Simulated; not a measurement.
# MoSe2: the cell at several levels of theory

Cell and atoms of MoSe2 in the database structure are relaxed in turn with PBE-D3(BJ), r2SCAN+rVV10 and PBE-D4.

Program: an electronic-structure code. PAW datasets, plane waves, zero pressure. Calculated at 0 K for a non-magnetic cell.

## (1) The cell

The symmetry is R3m (No. 160, trigonal); a = 3.320 Å, c = 20.579 Å in the conventional setting, 21.83 Å³ an atom. Around Mo lie 6 Se at 2.53 Å; around Se lie 3 Mo at 2.53 Å.

As a file:

```
CELL_PARAMETERS angstrom
1.66007 0.95844 6.85979
-1.66007 0.95844 6.85979
0.00000 -1.91688 6.85979
ATOMIC_POSITIONS crystal
Mo 0.66676 0.66676 0.66676
Se 0.41384 0.41384 0.41384
Se 0.25306 0.25306 0.25306
```

## (2) PBE-D3(BJ): cell and atoms

input.yaml reads:

```yaml
crystal:
  lattice:
    - [1.6600684646, 0.9584409749, 6.859786385]
    - [-1.6600684646, 0.9584409749, 6.859786385]
    - [0.0, -1.9168819498, 6.859786385]
  atoms:
    - { symbol: Mo, position: [0.66675996, 0.66675996, 0.66675996] }
    - { symbol: Se, position: [0.41384459, 0.41384459, 0.41384459] }
    - { symbol: Se, position: [0.25306245, 0.25306245, 0.25306245] }
kpoints:
  mp_grid: { grid: [8, 8, 8] }
hamiltonian:
  xc: pbe
  dispersion: d3bj
scf:
  occupations: { method: fermi_dirac, width: 0.02 }
relax:
  f_tol: 0.005
  cell: {}
```

The run is started by

```sh
dft run input.yaml --threads 2 --pin off --max-ram 2211MiB --backend cpu --events-out ev --progress --plain --runs-dir out
```

What it wrote:

```text
Warning: RAYON_NUM_THREADS=2 ignored (pool sized by the plan → 2); use --threads N
basis.fft_grid_basis auto: the FFT boxes are laid along the combinations [[1, 0, -1], [0, 1, -1], [0, 0, 1]] of the cell's own vectors, 3.320, 3.320 and 7.123 Å long. The dense box has 24×24×48 points. Along the cell's own vectors, as sized, it would have 48×48×48, 4.00 times as many. Of the 6 symmetry operations that the crystal satisfies within crystal.symmetry.tolerance (time reversal apart; of a slab, those that keep its plane) the dense box along the cell's own vectors carries 6, and the one as laid loses 4 of those. basis.fft_grid_basis: typed keeps the cell's own vectors: state it where this run's energies or levels are differenced outside the engine with another run's, or held beside a run that keeps those vectors.
Engine: dft, aarch64-unknown-linux-gnu
Pseudopotentials: kind: paw
Pseudopotential: Mo, paw, valence charge 14, recommended cutoff 420 eV (normal), Mo.paw
Pseudopotential: Se, paw, valence charge 16, recommended cutoff 420 eV (normal), Se.paw
Functional definition: PBE
  parameter kappa = 0.804
  parameter beta = 0.06672455060314922
  exchange = pbe_x(kappa = kappa, mu = beta*pi^2/3)
  correlation = pbe_c(beta = beta)
Crystal: 3 atoms, lattice volume = 65.487 Å³
Basis set: ecut = 420 eV, 1289 PW (Γ), FFT grids on a1−a3, a2−a3, a3, exchange–correlation on 48×48×96 points (8 copies of the dense FFT grid, shifted against one another)
Bands: 28, of which v1, the nominal top of the filled ones, is band 23 counted from 1 (22 counted from 0)
Symmetry: 6 space group operations
Space group: R3m (ITA 160), of the structure as read, at distance tolerance 4.0e-5 Å
k-points: 65 of 512 (time reversal used)
Non-local potential: Mo, projectors of the file, l = 0: 3, l = 1: 2, l = 2: 2, l = 3: 1
Non-local potential: Se, projectors of the file, l = 0: 2, l = 1: 2, l = 2: 3, l = 3: 1
PAW form: soft (Blöchl's): semilocal exchange-correlation on the pseudo side does not see the compensation charge
PAW one-centre angular grid: Mo, 590 points (default); XC on 64 Gauss nodes
PAW one-centre angular grid: Se, 590 points (default); XC on 64 Gauss nodes
Initial density: superposition of atomic densities (neutral atoms: chi_scale 0, normalization atom), corrected by the library's trained network
Initial wavefunctions: pseudopotential atomic-orbital guess
Functional: x = pbe(κ = 0.804, μ = 0.2195149727645171), c = pbe(β = 0.06672455060314922)
SCF iter   1: F=—  HF=-15897.512149 eV  |F-HF|=—  |Δ(HF+E_count)|=         —  Δρ=4.59e-3  dr2=3.68e-3  ethr=1.77e-3  ⟨swp⟩=6.5  Hψ=7432  notcnv=0
preconditioner: auto → Resta (q_TF=auto, 2.572 Å⁻¹)  ε∞=6.3  [insulator: Δε(μ)=1.202 eV  Ē_g=8.487 eV  σ=0.020 eV  W_gap=1.00  n_scr=22 (ndim 8)  ℏωp=19.5 eV  f_vac=0.126  D(μ)=0.00/eV (n_scr^D=0)  ε∞_Penn≈6.3]
SCF iter   2: F=—  HF=-15897.517111 eV  |F-HF|=—  |Δ(HF+E_count)|=   4.96e-3  Δρ=2.66e-3  dr2=1.36e-3  ethr=8.01e-6  ⟨swp⟩=2.0  Hψ=3221  notcnv=0  defer=65
SCF iter   3: F=—  HF=-15897.519318 eV  |F-HF|=—  |Δ(HF+E_count)|=   2.21e-3  Δρ=2.76e-4  dr2=1.02e-4  ethr=2.96e-6  ⟨swp⟩=2.0  Hψ=2600  notcnv=0  defer=65
SCF iter   4: F=—  HF=-15897.519312 eV  |F-HF|=—  |Δ(HF+E_count)|=   6.13e-6  Δρ=1.45e-4  dr2=2.31e-5  ethr=2.22e-7  ⟨swp⟩=2.6  Hψ=3065  notcnv=0  defer=65
SCF iter   5: F=—  HF=-15897.519337 eV  |F-HF|=—  |Δ(HF+E_count)|=   2.51e-5  Δρ=6.61e-5  dr2=4.79e-6  ethr=5.01e-8  ⟨swp⟩=2.0  Hψ=2116  notcnv=0  defer=65
SCF iter   6: F=—  HF=-15897.519340 eV  |F-HF|=—  |Δ(HF+E_count)|=   3.25e-6  Δρ=2.39e-5  dr2=1.28e-6  ethr=1.04e-8  ⟨swp⟩=2.0  Hψ=2592  notcnv=0  defer=65
SCF iter   7: F=—  HF=-15897.519340 eV  |F-HF|=—  |Δ(HF+E_count)|=   1.64e-7  Δρ=1.19e-5  dr2=2.34e-7  ethr=2.78e-9  ⟨swp⟩=2.0  Hψ=3059  notcnv=0  defer=65
SCF iter   8: F=-15897.519340 eV  HF=-15897.519340 eV  |F-HF|=6.73e-11  |Δ(HF+E_count)|=   9.38e-8  Δρ=3.11e-6  dr2=8.60e-9  ethr=2.17e-10  ⟨swp⟩=5.0  Hψ=6610  notcnv=0
SCF 1 converged in 8 iterations: F = -15897.519340 eV  dr2 = 8.60e-9
relax step   1: F+E_penalty+E_count = -15897.51934049 eV  Δ(F+E_penalty+E_count) = +0.000e0 eV  max|allowed force component| = 2.098e-1 eV/Å  Δτ_max = 0.0000 Å  P = -1.812 GPa  Ω = 65.487 Å³  (8 SCF iters, dr2 threshold 1.00e-7 eV, accepted)
Crystal: 3 atoms, lattice volume = 57.341 Å³
Basis set: ecut = 420 eV, 1155 PW (Γ), FFT grids on a1−a3, a2−a3, a3, exchange–correlation on 48×48×96 points (8 copies of the dense FFT grid, shifted against one another)
Initial density: handed on by an earlier stage of this run
Initial wavefunctions: those handed on with the density
iter 1 solved again at ethr=7.59e-4 eV; its pass at ethr=3.10e-3 eV (dr2=3.49e-1 eV) is discarded
SCF iter   1: F=—  HF=-15897.555929 eV  |F-HF|=—  |Δ(HF+E_count)|=         —  Δρ=1.44e-2  dr2=3.52e-1  ethr=7.59e-4  ⟨swp⟩=1.0  Hψ=9239  notcnv=0
preconditioner: auto → Resta (q_TF=auto, 2.630 Å⁻¹)  ε∞=6.7  [insulator: Δε(μ)=0.998 eV  Ē_g=8.713 eV  σ=0.020 eV  W_gap=1.00  n_scr=22 (ndim 8)  ℏωp=20.8 eV  f_vac=0.017  D(μ)=0.00/eV (n_scr^D=0)  ε∞_Penn≈6.7]
SCF iter   2: F=—  HF=-15897.505863 eV  |F-HF|=—  |Δ(HF+E_count)|=   5.01e-2  Δρ=8.90e-3  dr2=5.44e-2  ethr=7.59e-4  ⟨swp⟩=2.0  Hψ=2346  notcnv=0
SCF iter   3: F=—  HF=-15897.494619 eV  |F-HF|=—  |Δ(HF+E_count)|=   1.12e-2  Δρ=3.95e-3  dr2=2.31e-2  ethr=1.18e-4  ⟨swp⟩=2.0  Hψ=2598  notcnv=0  defer=10
SCF iter   4: F=—  HF=-15897.491733 eV  |F-HF|=—  |Δ(HF+E_count)|=   2.89e-3  Δρ=1.27e-3  dr2=1.04e-3  ethr=5.03e-5  ⟨swp⟩=2.2  Hψ=2628  notcnv=0  defer=16
SCF iter   5: F=—  HF=-15897.491932 eV  |F-HF|=—  |Δ(HF+E_count)|=   1.99e-4  Δρ=2.86e-4  dr2=9.20e-5  ethr=2.26e-6  ⟨swp⟩=2.0  Hψ=3262  notcnv=0  defer=17
SCF iter   6: F=—  HF=-15897.491895 eV  |F-HF|=—  |Δ(HF+E_count)|=   3.65e-5  Δρ=1.61e-4  dr2=2.25e-5  ethr=2.00e-7  ⟨swp⟩=2.0  Hψ=3229  notcnv=0  defer=17
SCF iter   7: F=—  HF=-15897.491922 eV  |F-HF|=—  |Δ(HF+E_count)|=   2.70e-5  Δρ=4.40e-5  dr2=1.15e-6  ethr=4.90e-8  ⟨swp⟩=2.9  Hψ=3035  notcnv=0  defer=17
SCF iter   8: F=-15897.491924 eV  HF=-15897.491923 eV  |F-HF|=1.17e-7  |Δ(HF+E_count)|=   1.26e-6  Δρ=1.07e-5  dr2=7.15e-8  ethr=6.52e-10  ⟨swp⟩=5.0  Hψ=6752  notcnv=0
SCF 2 converged in 8 iterations: F = -15897.491924 eV  dr2 = 7.15e-8
relax step   2: F+E_penalty+E_count = -15897.49192361 eV  Δ(F+E_penalty+E_count) = +2.742e-2 eV  max|allowed force component| = 5.188e-1 eV/Å  Δτ_max = 0.1744 Å  P = +1.857 GPa  Ω = 57.341 Å³  energy of the carried Pulay correction = +1.085e-3 eV  (8 SCF iters, dr2 threshold 3.00e-7 eV, rejected (line search))
Crystal: 3 atoms, lattice volume = 62.649 Å³
Basis set: ecut = 420 eV, 1217 PW (Γ), FFT grids on a1−a3, a2−a3, a3, exchange–correlation on 48×48×96 points (8 copies of the dense FFT grid, shifted against one another)
iter 1 solved again at ethr=3.74e-4 eV; its pass at ethr=3.10e-3 eV (dr2=1.72e-1 eV) is discarded
SCF iter   1: F=—  HF=-15897.590767 eV  |F-HF|=—  |Δ(HF+E_count)|=         —  Δρ=9.83e-3  dr2=1.73e-1  ethr=3.74e-4  ⟨swp⟩=1.0  Hψ=9128  notcnv=0
preconditioner: auto → Resta (q_TF=auto, 2.591 Å⁻¹)  ε∞=6.4  [insulator: Δε(μ)=1.180 eV  Ē_g=8.568 eV  σ=0.020 eV  W_gap=1.00  n_scr=22 (ndim 8)  ℏωp=19.9 eV  f_vac=0.095  D(μ)=0.00/eV (n_scr^D=0)  ε∞_Penn≈6.4]
SCF iter   2: F=—  HF=-15897.564596 eV  |F-HF|=—  |Δ(HF+E_count)|=   2.62e-2  Δρ=5.84e-3  dr2=2.89e-2  ethr=3.74e-4  ⟨swp⟩=2.0  Hψ=2354  notcnv=0
SCF iter   3: F=—  HF=-15897.559345 eV  |F-HF|=—  |Δ(HF+E_count)|=   5.25e-3  Δρ=2.63e-3  dr2=1.36e-2  ethr=6.28e-5  ⟨swp⟩=2.0  Hψ=2587  notcnv=0
SCF iter   4: F=—  HF=-15897.558101 eV  |F-HF|=—  |Δ(HF+E_count)|=   1.24e-3  Δρ=9.55e-4  dr2=7.85e-4  ethr=2.95e-5  ⟨swp⟩=2.1  Hψ=2530  notcnv=0
SCF iter   5: F=—  HF=-15897.558378 eV  |F-HF|=—  |Δ(HF+E_count)|=   2.77e-4  Δρ=2.54e-4  dr2=8.25e-5  ethr=1.71e-6  ⟨swp⟩=2.0  Hψ=3530  notcnv=0  defer=5
SCF iter   6: F=—  HF=-15897.558352 eV  |F-HF|=—  |Δ(HF+E_count)|=   2.58e-5  Δρ=1.41e-4  dr2=1.99e-5  ethr=1.79e-7  ⟨swp⟩=2.0  Hψ=3243  notcnv=0  defer=5
SCF iter   7: F=—  HF=-15897.558376 eV  |F-HF|=—  |Δ(HF+E_count)|=   2.41e-5  Δρ=3.87e-5  dr2=1.16e-6  ethr=4.33e-8  ⟨swp⟩=2.0  Hψ=3246  notcnv=0  defer=5
SCF iter   8: F=—  HF=-15897.558376 eV  |F-HF|=—  |Δ(HF+E_count)|=   8.70e-8  Δρ=9.65e-6  dr2=6.82e-8  ethr=2.52e-9  ⟨swp⟩=2.1  Hψ=3249  notcnv=0  defer=5
SCF iter   9: F=—  HF=-15897.558376 eV  |F-HF|=—  |Δ(HF+E_count)|=   1.64e-7  Δρ=2.14e-6  dr2=3.40e-9  ethr=1.48e-10  ⟨swp⟩=2.1  Hψ=2403  notcnv=0  defer=5
SCF iter  10: F=—  HF=-15897.558376 eV  |F-HF|=—  |Δ(HF+E_count)|=   8.85e-9  Δρ=7.12e-7  dr2=4.81e-10  ethr=7.39e-12  ⟨swp⟩=2.1  Hψ=3249  notcnv=0  defer=5
SCF iter  11: F=—  HF=-15897.558376 eV  |F-HF|=—  |Δ(HF+E_count)|=  2.00e-10  Δρ=4.79e-7  dr2=3.14e-10  ethr=1.05e-12  ⟨swp⟩=2.0  Hψ=3243  notcnv=0  defer=5
SCF iter  12: F=—  HF=-15897.558376 eV  |F-HF|=—  |Δ(HF+E_count)|=  2.18e-11  Δρ=2.32e-7  dr2=8.20e-11  ethr=1.00e-12  ⟨swp⟩=3.0  Hψ=3286  notcnv=0  defer=5
SCF iter  13: F=-15897.558376 eV  HF=-15897.558376 eV  |F-HF|=3.64e-12  |Δ(HF+E_count)|=  3.64e-12  Δρ=7.90e-8  dr2=4.82e-12  ethr=1.00e-12  ⟨swp⟩=6.0  Hψ=8028  notcnv=0
SCF 3 converged in 13 iterations: F = -15897.558376 eV  dr2 = 4.82e-12
relax step   3: F+E_penalty+E_count = -15897.55837624 eV  Δ(F+E_penalty+E_count) = -3.904e-2 eV  max|allowed force component| = 3.707e-2 eV/Å  Δτ_max = 0.0603 Å  P = -1.031 GPa  Ω = 62.649 Å³  energy of the carried Pulay correction = +3.623e-4 eV  (13 SCF iters, accepted)
[... 12 lines left out ...]
relax step   4: F+E_penalty+E_count = -15897.57612558 eV  Δ(F+E_penalty+E_count) = -1.775e-2 eV  max|allowed force component| = 4.758e-2 eV/Å  Δτ_max = 0.0423 Å  P = -0.663 GPa  Ω = 61.045 Å³  energy of the carried Pulay correction = +5.745e-4 eV  (7 SCF iters, dr2 threshold 3.00e-7 eV, accepted)
[... 12 lines left out ...]
relax step   5: F+E_penalty+E_count = -15897.58503066 eV  Δ(F+E_penalty+E_count) = -8.905e-3 eV  max|allowed force component| = 3.332e-2 eV/Å  Δτ_max = 0.0650 Å  P = +0.405 GPa  Ω = 58.603 Å³  energy of the carried Pulay correction = +9.078e-4 eV  (7 SCF iters, dr2 threshold 3.00e-7 eV, accepted)
[... 11 lines left out ...]
relax step   6: F+E_penalty+E_count = -15897.58566490 eV  Δ(F+E_penalty+E_count) = -6.342e-4 eV  max|allowed force component| = 2.875e-2 eV/Å  Δτ_max = 0.0091 Å  P = -0.173 GPa  Ω = 59.097 Å³  energy of the carried Pulay correction = +8.392e-4 eV  (6 SCF iters, dr2 threshold 3.00e-7 eV, accepted)
[... 8 lines left out ...]
relax step   7: F+E_penalty+E_count = -15897.58572237 eV  Δ(F+E_penalty+E_count) = -5.747e-5 eV  max|allowed force component| = 3.981e-4 eV/Å  Δτ_max = 0.0018 Å  P = +0.001 GPa  Ω = 59.074 Å³  energy of the carried Pulay correction = +8.425e-4 eV  (4 SCF iters, dr2 threshold 1.21e-7 eV, accepted)
Basis set: ecut = 420 eV, 1179 PW (Γ), FFT grids on a1−a3, a2−a3, a3, exchange–correlation on 48×48×90 points (8 copies of the dense FFT grid, shifted against one another)
Initial wavefunctions: pseudopotential atomic-orbital guess (no wavefunctions were taken with the density)
iter 1 solved again at ethr=1.85e-7 eV; its pass at ethr=3.10e-3 eV (dr2=8.51e-5 eV) is discarded
SCF iter   1: F=—  HF=-15897.584881 eV  |F-HF|=—  |Δ(HF+E_count)|=         —  Δρ=1.45e-4  dr2=1.70e-6  ethr=1.85e-7  ⟨swp⟩=3.5  Hψ=11688  notcnv=0
preconditioner: auto → Resta (q_TF=auto, 2.617 Å⁻¹)  ε∞=6.6  [insulator: Δε(μ)=0.855 eV  Ē_g=8.635 eV  σ=0.020 eV  W_gap=1.00  n_scr=22 (ndim 8)  ℏωp=20.5 eV  f_vac=0.028  D(μ)=0.00/eV (n_scr^D=0)  ε∞_Penn≈6.6]
SCF iter   2: F=—  HF=-15897.584875 eV  |F-HF|=—  |Δ(HF+E_count)|=   5.31e-6  Δρ=7.61e-5  dr2=5.09e-7  ethr=3.69e-9  ⟨swp⟩=2.0  Hψ=3264  notcnv=0
SCF iter   3: F=—  HF=-15897.584876 eV  |F-HF|=—  |Δ(HF+E_count)|=   4.10e-7  Δρ=2.00e-5  dr2=1.02e-7  ethr=1.11e-9  ⟨swp⟩=2.0  Hψ=3302  notcnv=0
SCF iter   4: F=—  HF=-15897.584876 eV  |F-HF|=—  |Δ(HF+E_count)|=   1.95e-8  Δρ=5.54e-6  dr2=2.20e-8  ethr=2.21e-10  ⟨swp⟩=2.3  Hψ=2494  notcnv=0
SCF iter   5: F=—  HF=-15897.584876 eV  |F-HF|=—  |Δ(HF+E_count)|=  2.44e-10  Δρ=1.52e-6  dr2=1.22e-9  ethr=4.79e-11  ⟨swp⟩=1.5  Hψ=1941  notcnv=0
SCF iter   6: F=—  HF=-15897.584876 eV  |F-HF|=—  |Δ(HF+E_count)|=  5.33e-10  Δρ=3.42e-7  dr2=1.27e-10  ethr=2.65e-12  ⟨swp⟩=2.0  Hψ=2357  notcnv=0
SCF iter   7: F=-15897.584876 eV  HF=-15897.584876 eV  |F-HF|=1.82e-12  |Δ(HF+E_count)|=  1.06e-10  Δρ=8.42e-8  dr2=5.76e-12  ethr=1.00e-12  ⟨swp⟩=6.0  Hψ=8438  notcnv=0
SCF 8 converged in 7 iterations: F = -15897.584876 eV  dr2 = 5.76e-12
relax step   8: F+E_penalty+E_count = -15897.58487577 eV  Δ(F+E_penalty+E_count) = +8.466e-4 eV  max|allowed force component| = 5.110e-4 eV/Å  Δτ_max = 0.0000 Å  P = +0.001 GPa  Ω = 59.074 Å³  stress off target by 2.16e-3 GPa  SCF on the basis re-selected at this cell (its energy is not comparable with the rows above)  (7 SCF iters)
basis re-selected at this cell: Δ(F+E_penalty+E_count) = +8.466e-4 eV, ΔP = +0.001 GPa vs the last step (what re-selecting the basis moved, of the pressure what is left beyond the Pulay correction that the steps carried, after the strain that the cell walked since its last selection, with what the two solves' SCF thresholds leave and, on support functions, any second-order correction that the steps lacked; it is no measure of the basis error at this ecutwfc). The dense FFT grid was sized anew with the basis: this SCF ran on 24×24×45 points, the steps before it on 24×24×48, so part of this shift can come from that change (see relax.cell in the input reference). This SCF's stress stands 2.16e-3 GPa from its target on what of the cell is left free (relax.cell.stress_tol is 5.00e-2 GPa) and its largest allowed force component is 5.11e-4 eV/Å (relax.f_tol is 5.00e-3 eV/Å): within both
SCF converged after 7 iterations
Free energy (F): -15897.584876 eV
Harris-Foulkes:  -15897.584876 eV  (|F-HF|=1.82e-12)
Internal energy: -15897.584876 eV  (E = F + TS)
E sigma→0 (E₀):  -15897.584876 eV
Fermi energy:    13.350850 eV
--- Per-component energies (eV) ---
  E_band       = -794.387036
  E_kinetic    = 680.402302
  E_local      = -5697.686406  (includes V_loc(G=0)·N_el)
  E_nonlocal   = -1047.848188
  E_hartree    = 2702.280452
  E_xc         = -393.321725
  E_vxc        = -427.329928  (∫ρ·V_xc dr)
  E_paw        = -7024.149256  (= ΣΔE_a)
  E_vpaw       = 293.515402  (= ΣTr[D̂ρ^β])
  E_aug_tail   = -0.001143  (compensation charges beyond the density's cutoff)
  E_ewald      = -5115.819420
  E_disp       = -1.441491  (pairwise vdW)
  E_smearing   = -0.000000  (= −TS)
  E_closure    = -0.000000  (closes the sum)
  Σ components = -15897.584876   (vs F -15897.584876, Δ=0.00e0)
--- Forces (eV/Å), atoms counted from 1 ---
  atom   1  Mo     0.00000000    -0.00000000     0.00039327
  atom   2  Se    -0.00000000     0.00000000     0.00011762
  atom   3  Se     0.00000000    -0.00000000    -0.00051111
  max |Σ_I F_I| component: 2.20e-7 eV/Å
--- Stress (GPa, compression-positive) ---
        0.000549       0.000000       0.000000
        0.000000       0.000549      -0.000000
        0.000000      -0.000000       0.002164
  P = ⅓ Tr σ = 0.0011 GPa (0.011 kbar)
--- Relaxed structure (7 steps of the walk, 6 accepted, 1 SCFs on fresh bases) ---
  F+E_penalty+E_count = -15897.58487577 eV   max|allowed force component| = 5.110e-4 eV/Å   (the final SCF, on the basis selected at the relaxed cell)
  cell:  # Å, volume = 59.0737 Å³
    - [1.6413134858777465, 0.9476127828960795, 6.3302395699116705]
    - [-1.6413134858777465, 0.9476127828960795, 6.3302395699116705]
    - [-4.493048301452377e-17, -1.895225565792159, 6.3302395699116705]
  atoms:
    - { symbol: Mo, position: [0.6668176432782469, 0.6668176432782469, 0.6668176432782469] }
    - { symbol: Se, position: [0.42140630368431786, 0.42140630368431786, 0.42140630368431786] }
    - { symbol: Se, position: [0.24544305303743558, 0.24544305303743558, 0.24544305303743558] }
```

Wall time 40 s (2 threads of Arm Neoverse V1, shared host); peak memory 0.39 GiB.

Ionic steps:

```
step  energy change (meV/atom)  largest force (eV/Å)  pressure (GPa)  volume (Å³/atom)
   1                       0.0                0.2098           -1.81            21.829
  2*                       9.1                0.5188            1.86            19.114
   3                     -13.0                0.0371           -1.03            20.883
   4                     -18.9                0.0476           -0.66            20.348
   5                     -21.9                0.0333            0.41            19.534
   6                     -22.1                0.0288           -0.17            19.699
   7                     -22.1                0.0004            0.00            19.691
   8                     -21.8                0.0005            0.00            19.691
```

A star marks a trial step that the optimiser took back.

Step 8 solves the same cell on a plane-wave basis chosen anew, so the energy can jump there without a move.

The table lists every geometry solved, with passes on a fresh basis, whose energies don't compare exactly with the rows above.

```
                       before   after   change
                a (Å)   3.320   3.283  -1.13 %
                c (Å)  20.579  18.991  -7.72 %
     volume (Å³/atom)  21.829  19.691  -9.79 %
shortest distance (Å)   2.532   2.526  -0.23 %
          space group     R3m     R3m     same
```

(Part 1 of 3 ends here.)
